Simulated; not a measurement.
NiI2:

```
CELL_PARAMETERS angstrom
1.94600 1.12352 6.54467
-1.94600 1.12352 6.54467
0.00000 -2.24705 6.54467
ATOMIC_POSITIONS crystal
I 0.75000 0.75000 0.75000
I 0.25000 0.25000 0.25000
Ni 0.00000 0.00000 0.00000
```

Base run:

| Property | Result |
| --- | --- |
| Program | unnamed code |
| Functional | PBEsol |
| Potentials or basis | built-in PAW |
| Cutoff | 420 eV (not typed: the program's choice for these potentials) |
| k mesh | 7 × 7 × 7 |
| Occupations | fermi-dirac, width 0.05 eV |
| Spin | collinear spin, ferromagnetic start |
| Starting moments | [0.0, 0.0, 0.2] μB |
| Fixed moment | 0.2 μB |

Its results: pressure -5.5 GPa; site moments I +0.01; Ni +0.16 μB; largest force 1.066 eV/Å.

Problem. The run is repeated on the same cell with these changes: fixed moment from 0.2 μB to 1 μB; moments at the start from [0.0, 0.0, 0.2] to [0.0, 0.0, 1.0]. What comes out?

Solution. Pressure -4.9 GPa; site moments I +0.08; Ni +0.76 μB; largest force 1.022 eV/Å.

Caveats: the total moment is fixed, so each spin has its own Fermi level; the PAW data sets come from PBE, with cores solved anew for the run's functional, which leaves a small shift of forces and pressure; forces of over 1 eV/Å show positions far from the minimum, so gaps and moduli don't describe the material at rest; the thresholds are loose for stress.

Cost: of two timed runs behind this (PBEsol single point; inputs of 3 atoms), the shorter took 4.8 s of wall time and the longer 5.8 s, on 2 threads of Intel Xeon 6975P-C (Granite Rapids). Launch command: `dft run input.yaml --threads 2 --pin off --max-ram 5632MiB --backend cpu --events-out ev --progress --plain --runs-dir out`. The hosts were shared with other jobs. The program was a development build.
